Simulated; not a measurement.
A plane-wave DFT run (scalar-relativistic PAW potentials unless the input names others): input and command.

```yaml
crystal:
  lattice:
    - [1.8035819424, 1.04129852, 9.7741797851]
    - [-1.8035819424, 1.04129852, 9.7741797851]
    - [0.0, -2.0825970399, 9.7741797851]
  atoms:
    - { symbol: Hf, position: [0.2108484422, 0.2108484422, 0.2108484422] }
    - { symbol: Hf, position: [0.7891515578, 0.7891515578, 0.7891515578] }
    - { symbol: Br, position: [0.3883047822, 0.3883047822, 0.3883047822] }
    - { symbol: Br, position: [0.6116952178, 0.6116952178, 0.6116952178] }
    - { symbol: "N", position: [0.1371330983, 0.1371330983, 0.1371330983] }
    - { symbol: "N", position: [0.8628669017, 0.8628669017, 0.8628669017] }
basis:
  ecutwfc: 420
kpoints:
  mp_grid: { grid: [9, 9, 9] }
hamiltonian:
  xc: pbe
  dispersion: d3bj
scf:
  occupations: { method: gaussian, width: 0.02 }
  conv_thr: 0.3
  max_iter: 75
output:
  forces: true
  eigenvalues: true
  stress: true
```

```bash
dft run input.yaml --threads 1 --pin off --max-ram 3072MiB --backend cpu --events-out ev --progress --plain --runs-dir out
```

Problem. What will the program do with this input?

Solution. The program refuses it, because of a keyword of another program (scf.conv_thr: not typed → 0.3). Without that key it is accepted.

Abridged log:
```
Error: YAML parse error: error: line 22 column 3: unknown field `conv_thr`, expected one of max_iter, algorithm, n_extra_bands, self_checks, convergence, lower_state_search, omitted_lower_state_checks, lower_solution_reach, mixing, occupations, eigensolver, initial_density, exx
  --> <input>:22:3
   |
20 | scf:
21 |   occupations: { method: gaussian, width: 0.02 }
22 |   conv_thr: 0.3
   |   ^ unknown field `conv_thr`, expected one of max_iter, algorithm, n_extra_bands, self_checks, convergence, lower_state_search, omitted_lower_state_checks, lower_solution_reach, mixing, occupations, eigensolver, initial_density, exx
23 |   max_iter: 75
24 | output:
   |
```